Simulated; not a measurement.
## Molecular dynamics of Mg₇O₈, charge -2

The input (input.yaml):

```yaml
accuracy: low
crystal:
  lattice:
    - [0.0, 4.24881, 4.24881]
    - [4.24881, 0.0, 4.24881]
    - [4.24881, 4.24881, 0.0]
  atoms:
    - { symbol: Mg, position: [0.0, 0.0, 0.0] }
    - { symbol: O, position: [0.25, 0.25, 0.25] }
    - { symbol: Mg, position: [0.0, 0.0, 0.5] }
    - { symbol: O, position: [0.25, 0.25, 0.75] }
    - { symbol: Mg, position: [0.0, 0.5, 0.0] }
    - { symbol: O, position: [0.25, 0.75, 0.25] }
    - { symbol: Mg, position: [0.0, 0.5, 0.5] }
    - { symbol: O, position: [0.25, 0.75, 0.75] }
    - { symbol: O, position: [0.75, 0.25, 0.25] }
    - { symbol: Mg, position: [0.5, 0.0, 0.5] }
    - { symbol: O, position: [0.75, 0.25, 0.75] }
    - { symbol: Mg, position: [0.5, 0.5, 0.0] }
    - { symbol: O, position: [0.75, 0.75, 0.25] }
    - { symbol: Mg, position: [0.5, 0.5, 0.5] }
    - { symbol: O, position: [0.75, 0.75, 0.75] }
total_charge: -2
basis:
  ecutwfc: 420.0
kpoints:
  mp_grid: { grid: [2, 2, 2] }
hamiltonian:
  xc: pbesol
scf:
  occupations: { method: fermi_dirac, width: 0.05 }
  lower_state_search: "off"
md:
  timestep: 1
  n_steps: 260
  ensemble: nvt_nose_hoover
  temperature: 1200.0
  initial_velocities: maxwell_boltzmann
  seed: 542743
  nose_hoover: { tau: 100.0, chain_length: 3 }
```

Run as:

```bash
$ dft run input.yaml --threads 1 --pin off --max-ram 3072MiB --backend cpu --events-out ev --progress --plain --runs-dir out
```

It starts from an unrelaxed structure (largest force component 1.42 eV/Å).

Output, in part (step lines):

```
md step     0: t =     0.00 fs  T =  1200.0 K  F+E_penalty+E_count = -17872.56521140 eV  E_kin = 2.171568 eV  conserved = -17870.39364342 eV  (10 SCF iters)
md step     1: t =     1.00 fs  T =  1198.9 K  F+E_penalty+E_count = -17872.56318420 eV  E_kin = 2.169543 eV  conserved = -17870.39364076 eV  (7 SCF iters)
md step     2: t =     2.00 fs  T =  1188.8 K  F+E_penalty+E_count = -17872.54491383 eV  E_kin = 2.151293 eV  conserved = -17870.39362156 eV  (7 SCF iters)
md step     3: t =     3.00 fs  T =  1169.9 K  F+E_penalty+E_count = -17872.51072514 eV  E_kin = 2.117145 eV  conserved = -17870.39358607 eV  (7 SCF iters)
md step     4: t =     4.00 fs  T =  1142.6 K  F+E_penalty+E_count = -17872.46123171 eV  E_kin = 2.067719 eV  conserved = -17870.39353437 eV  (7 SCF iters)
md step     5: t =     5.00 fs  T =  1107.4 K  F+E_penalty+E_count = -17872.39733209 eV  E_kin = 2.003923 eV  conserved = -17870.39346615 eV  (3 SCF iters)
md step     6: t =     6.00 fs  T =  1064.8 K  F+E_penalty+E_count = -17872.32020693 eV  E_kin = 1.926948 eV  conserved = -17870.39338134 eV  (3 SCF iters)
md step     7: t =     7.00 fs  T =  1015.8 K  F+E_penalty+E_count = -17872.23131532 eV  E_kin = 1.838261 eV  conserved = -17870.39328046 eV  (3 SCF iters)
[... lines left out ...]
md step   259: t =   259.00 fs  T =  1001.5 K  F+E_penalty+E_count = -17870.66282760 eV  E_kin = 1.812406 eV  conserved = -17870.39073982 eV  (2 SCF iters)
md step   260: t =   260.00 fs  T =  1025.5 K  F+E_penalty+E_count = -17870.70118359 eV  E_kin = 1.855733 eV  conserved = -17870.39084606 eV  (7 SCF iters)
```

The steps, from the saved trajectory:

```csv
time (fs),T (K),potential energy less start (eV),conserved less start (meV/atom)
0.0,1200,0.000,0.00
8.0,961,0.433,0.03
16.0,480,1.309,0.11
24.0,354,1.543,0.11
32.0,634,1.052,0.05
40.0,847,0.703,0.04
48.0,844,0.756,0.08
56.0,825,0.843,0.09
64.0,840,0.875,0.08
72.0,792,1.027,0.08
80.0,704,1.250,0.11
88.0,763,1.209,0.09
96.0,835,1.156,0.08
104.0,871,1.171,0.09
112.0,881,1.235,0.10
120.0,889,1.294,0.13
128.0,1026,1.122,0.10
136.0,1096,1.068,0.09
144.0,986,1.330,0.10
152.0,772,1.763,0.12
160.0,708,1.916,0.16
168.0,987,1.454,0.08
176.0,1130,1.248,0.11
184.0,1192,1.185,0.14
192.0,1331,0.981,0.10
200.0,1251,1.169,0.10
208.0,916,1.807,0.15
216.0,736,2.160,0.19
224.0,968,1.771,0.13
232.0,1235,1.333,0.11
240.0,1279,1.302,0.12
248.0,1106,1.661,0.15
256.0,964,1.956,0.20
```

All steps were run. The conserved energy stayed within 0.2 meV per atom of its start (net change 0.19 meV per atom), so the integration is sound. The mean temperature of the second half is 13 % below the set value. A run of 0.26 ps of so small a system gives no equilibrium averages. Limits of this set-up: coarse k mesh, low accuracy level, charged cell in a uniform background, uncorrected.

Mean squared displacements from the first frame to the last, about the centre of mass: Mg 0.06 Å², O 0.03 Å².

Last frame:

```xyz
15
Lattice="0.0000 4.2488 4.2488 4.2488 0.0000 4.2488 4.2488 4.2488 0.0000" Properties=species:S:1:pos:R:3
Mg 0.073 -0.012 0.093
O 1.876 2.197 2.145
Mg 2.197 2.239 -0.305
O 4.111 4.058 2.249
Mg 2.174 0.066 2.050
O 4.215 2.135 4.325
Mg 3.987 1.979 2.145
O 6.495 4.293 4.109
O 2.280 4.364 4.229
Mg 2.003 4.038 2.169
O 4.292 6.361 4.322
Mg 2.315 2.182 4.478
O 4.274 4.388 6.315
Mg 4.325 4.261 4.215
O 6.327 6.375 6.333
```

Run time: 7.4 min on 1 CPU thread of a shared host.
